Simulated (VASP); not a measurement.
# GaP (P6_3mc) in VASP: a series of runs, part 2 of 2

VASP 6.6.1. Earlier steps stand in the parts before.

### 3 Relaxation of cell and atoms, PBEsol

INCAR

```
  ALGO = Normal
  EDIFF = 1E-6
  EDIFFG = -0.005
  ENCUT = 600
  GGA = PS
  IBRION = 2
  ISIF = 3
  ISMEAR = 0
  LASPH = T
  LCHARG = F
  LREAL = F
  LWAVE = F
  NELM = 100
  NSW = 70
  PREC = Accurate
  SIGMA = 0.02
```

KPOINTS

```
k-points
0
Gamma
  9 9 4
```

POSCAR

```
GaP
1.0
    3.8811119898      0.0000000000      0.0000000000
   -1.9405559949      3.3611415781      0.0000000000
    0.0000000000      0.0000000000      6.3936801243
Ga P
2 2
Direct
    0.6666666667      0.3333333333      0.4999502994
    0.3333333333      0.6666666667     -0.0000497006
    0.6666666667      0.3333333333      0.8740497006
    0.3333333333      0.6666666667      0.3740497006
```

Potentials or basis: VASP PAW PBE potentials, release 64 (Ga_d, P).

Command:

```console
cat potpaw_PBE.64/Ga_d/POTCAR potpaw_PBE.64/P/POTCAR > POTCAR
mpirun -np 1 vasp_std > vasp.out
```

OUTCAR:

```text
EDIFF = 1E-6
   EDIFFG = -0.005
   ENCUT = 600
   GGA = PS
   IBRION = 2
   ISIF = 3
   ISMEAR = 0
   LASPH = T
   LREAL = F
   NELM = 100
   NSW = 70
   PREC = Accurate

 ion  position               nearest neighbor table
   1  0.667  0.333  0.500-   4 2.38   4 2.38   4 2.38   3 2.39
   2  0.333  0.667  1.000-   3 2.38   3 2.38   3 2.38   4 2.39
   3  0.667  0.333  0.874-   2 2.38   2 2.38   2 2.38   1 2.39
   4  0.333  0.667  0.374-   1 2.38   1 2.38   1 2.38   2 2.39

  LATTYP: Found a hexagonal cell.
 ALAT       =     3.8811119898
 C/A-ratio  =     1.6473835697

  Lattice vectors:

 A1 = (   3.8811119898,   0.0000000000,   0.0000000000)
 A2 = (  -1.9405559949,   3.3611415781,   0.0000000000)
 A3 = (   0.0000000000,   0.0000000000,   6.3936801243)

Analysis of symmetry for initial positions (statically):
=====================================================================
 Subroutine PRICEL returns:
 Original cell was already a primitive cell.

 Routine SETGRP: Setting up the symmetry group for a
 hexagonal supercell.

 Subroutine GETGRP returns: Found 12 space group operations
 (whereof  6 operations were pure point group operations)
 out of a pool of 24 trial point group operations.

The static configuration has the point symmetry C_3v.
 The point group associated with its full space group is C_6v.

Analysis of symmetry for dynamics (positions and initial velocities):
=====================================================================
 Subroutine PRICEL returns:
 Original cell was already a primitive cell.

 Routine SETGRP: Setting up the symmetry group for a
 hexagonal supercell.

 Subroutine GETGRP returns: Found 12 space group operations
 (whereof  6 operations were pure point group operations)
 out of a pool of 24 trial point group operations.

The dynamic configuration has the point symmetry C_3v.
 The point group associated with its full space group is C_6v.

 Subroutine INISYM returns: Found 12 space group operations
 (whereof  6 operations are pure point group operations),
 and found     1 'primitive' translations

[... 104 lines left out ...]
   ISIF   =      3    stress and relaxation
   ISYM   =      2    0-nonsym 1-usesym 2-fastsym
   POTIM  = 0.5000    time-step for ionic-motion
   TEBEG  =    0.0;   TEEND  =   0.0 temperature during run
   PSTRESS=    0.0 pullay stress
   NELECT =      36.0000    total number of electrons
   NUPDOWN=      -1.0000    fix difference up-down
   EMIN   =  10.00;   EMAX   =-10.00  energy-range for DOS
   EFERMI =   0.00;   METHOD = LEGACY
   ISMEAR =     0;   SIGMA  =   0.02  broadening in eV -4-tet -1-fermi 0-gaus
   EFERMI_NEDOS =   21; number of points for ismear=-14 and -15
   IALGO  =     38    algorithm
   IMIX   =      4    mixing-type and parameters
     AMIX     =   0.40;   BMIX     =  1.00
     AMIX_MAG =   1.60;   BMIX_MAG =  1.00
  volume/ion in A,a.u.               =      20.85       140.71
  Fermi-wavevector in a.u.,A,eV,Ry     =   1.237213  2.337993 20.826373  1.530695
  Thomas-Fermi vector in A             =   2.371789
   LORBIT       =      0    0 simple, 1 ext, 2 COOP (PROOUT), +10 PAW based schemes
   GGA     = PS    functional components
   LHFCALC =     F    Hartree Fock is set to
   AEXX    =    0.0000 exact exchange contribution
   IVDW    =     0    specifies the selected vdW correction
   LEPSILON=     F    determine dielectric tensor
   LRPA    =     F    only Hartree local field effects (RPA)
 conjugate gradient relaxation of ions
 non-spin polarized calculation
 Gauss-broadening in eV      SIGMA  =   0.02
  energy-cutoff  :      600.00
  volume of cell :       83.41
 maximum number of plane-waves:      2814
 NGX is ok and might be reduce to    32
   NGX = 15   NGY = 15   NGZ = 25

--------------------------------------- Ionic step        1  -------------------------------------------

 number of electron      36.0000009 magnetization

 Free energy of the ion-electron system (eV)
  ---------------------------------------------------
  ext. energy  EPLUGINS =         0.00000000
  ---------------------------------------------------
  free energy    TOTEN  =       -19.78462703 eV

  energy without entropy =      -19.78462703  energy(sigma->0) =      -19.78462703

 E-fermi :   4.5149     XC(G=0):  -9.8816

 val. band max:        4.3619841235   @ k =   0.0000   0.0000   0.0000
 cond. band min:       5.5566692260   @ k =   0.0000   0.0000   0.0000
 fundamental gap:      1.1946851025
 Fermi energy:         4.5148724138

 k-point     1 :       0.0000    0.0000    0.0000
  band No.  band energies     occupation
      1     -10.2992      2.00000
      2     -10.2256      2.00000
      3     -10.2215      2.00000
      4     -10.2215      2.00000
      5     -10.2083      2.00000
      6     -10.2083      2.00000
[... 818 lines left out ...]
--------------------------------------- Ionic step        7  -------------------------------------------

 number of electron      36.0000001 magnetization

 Free energy of the ion-electron system (eV)
  ---------------------------------------------------
  ext. energy  EPLUGINS =         0.00000000
  ---------------------------------------------------
  free energy    TOTEN  =       -19.81390683 eV

  energy without entropy =      -19.81390683  energy(sigma->0) =      -19.81390683

 E-fermi :   4.8981     XC(G=0): -10.0500

 val. band max:        4.7452243025   @ k =   0.0000   0.0000   0.0000
 cond. band min:       6.0344307943   @ k =   0.0000   0.0000   0.0000
 fundamental gap:      1.2892064918
 Fermi energy:         4.8980715091

 k-point     1 :       0.0000    0.0000    0.0000
  band No.  band energies     occupation
      1      -9.9991      2.00000
      2      -9.9133      2.00000
      3      -9.9085      2.00000
      4      -9.9085      2.00000
      5      -9.8938      2.00000
      6      -9.8938      2.00000
[... 622 lines left out ...]
  FREE ENERGIE OF THE ION-ELECTRON SYSTEM (eV)
  ---------------------------------------------------
  free  energy   TOTEN  =       -19.8139068310 eV

  energy  without entropy=      -19.8139068310  energy(sigma->0) =      -19.81390683

 reached required accuracy - stopping structural energy minimisation
```

OSZICAR:

```text
N       E                     dE             d eps       ncg     rms          rms(c)
DAV:   1     0.249818646482E+03    0.24982E+03   -0.19026E+04  1584   0.262E+03
DAV:   2     0.889216819975E+01   -0.24093E+03   -0.23638E+03  1668   0.509E+02
DAV:   3    -0.193812530170E+02   -0.28273E+02   -0.27719E+02  1934   0.136E+02
DAV:   4    -0.203139388739E+02   -0.93269E+00   -0.93046E+00  1996   0.258E+01
[... 46 lines left out ...]
DAV:   3    -0.198139074305E+02    0.94137E-05   -0.20501E-05  2416   0.642E-02    0.446E-03
DAV:   4    -0.198139067863E+02    0.64415E-06   -0.37613E-06  1420   0.229E-02
   6 F= -.19813907E+02 E0= -.19813907E+02  d E =-.749858E-05
       N       E                     dE             d eps       ncg     rms          rms(c)
DAV:   1    -0.198139074209E+02    0.95688E-08   -0.17190E-05  1980   0.674E-02    0.541E-03
DAV:   2    -0.198139068310E+02    0.58996E-06   -0.25594E-06  1106   0.291E-02
   7 F= -.19813907E+02 E0= -.19813907E+02  d E =-.754320E-05
```

CONTCAR:

```text
GaP
   1.00000000000000
     3.8329678823851339    0.0000000000000000    0.0000000000000000
    -1.9164839411925669    3.3194475580361682    0.0000000000000000
    -0.0000000000000000    0.0000000000000000    6.3151292265668104
  Ga              P
     2     2
Direct
     0.6666666667000030    0.3333333332999970    0.4999717267499429
     0.3333333332999970    0.6666666667000030    0.9999717267499431
     0.6666666667000030    0.3333333332999970    0.8740282732500523
     0.3333333332999970    0.6666666667000030    0.3740282732500523

  0.00000000E+00  0.00000000E+00  0.00000000E+00
  0.00000000E+00  0.00000000E+00  0.00000000E+00
  0.00000000E+00  0.00000000E+00  0.00000000E+00
  0.00000000E+00  0.00000000E+00  0.00000000E+00
```

Wall time 3.3 min (1 thread of Intel Xeon Platinum 8375C at 2.90GHz (Ice Lake), shared host); peak memory 0.27 GiB.

What came out:

```
Free energy                            : -19.8139 eV
Relaxed volume                         : 20.09 Å³/atom
Relaxed cell                           : a = 3.833 Å, b = 3.833 Å, c = 6.315 Å, α = 90.00°, β = 90.00°, γ = 120.00°
Space group after relaxing (to 0.05 Å) : P6_3mc (No. 186)
Energy gained by relaxing              : 7.3 meV/atom
Ionic steps                            : 7
Pressure after relaxing                : 0.0 GPa
Largest force after relaxing           : 0.004 eV/Å
Band gap on the k mesh                 : 1.29 eV, direct
```

Forces in eV/Å, atoms in the order of the input:
```
Ga   0.000  0.000  0.004
Ga   0.000  0.000  0.004
P    0.000  0.000 -0.004
P    0.000  0.000 -0.004
```

Step by step:
```tsv
step	energy change (eV)	largest force (eV/Å)	pressure (GPa)	volume (Å³)
1	0.0000	0.0052	-3.07	83.41
2	-0.0201	0.0202	1.84	78.68
3	-0.0293	0.0100	-0.04	80.36
4	-0.0293	0.0107	0.06	80.30
5	-0.0293	0.0011	-0.16	80.38
6	-0.0293	0.0066	-0.01	80.35
7	-0.0293	0.0038	-0.02	80.35
```

Final structure:
```yaml
crystal:
  lattice:
    - [3.83297, 0.00000, 0.00000]
    - [-1.91648, 3.31945, 0.00000]
    - [0.00000, 0.00000, 6.31513]
  atoms:
    - { symbol: Ga, position: [0.66667, 0.33333, 0.49997] }
    - { symbol: Ga, position: [0.33333, 0.66667, 0.99997] }
    - { symbol: P, position: [0.66667, 0.33333, 0.87403] }
    - { symbol: P, position: [0.33333, 0.66667, 0.37403] }
```

Caveat: the PAW data sets were made with another functional, which shifts forces and pressure a little; an odd mesh through Γ misses points on the zone boundary, where band edges often lie. As with any semilocal functional, this PBEsol gap is likely too small.
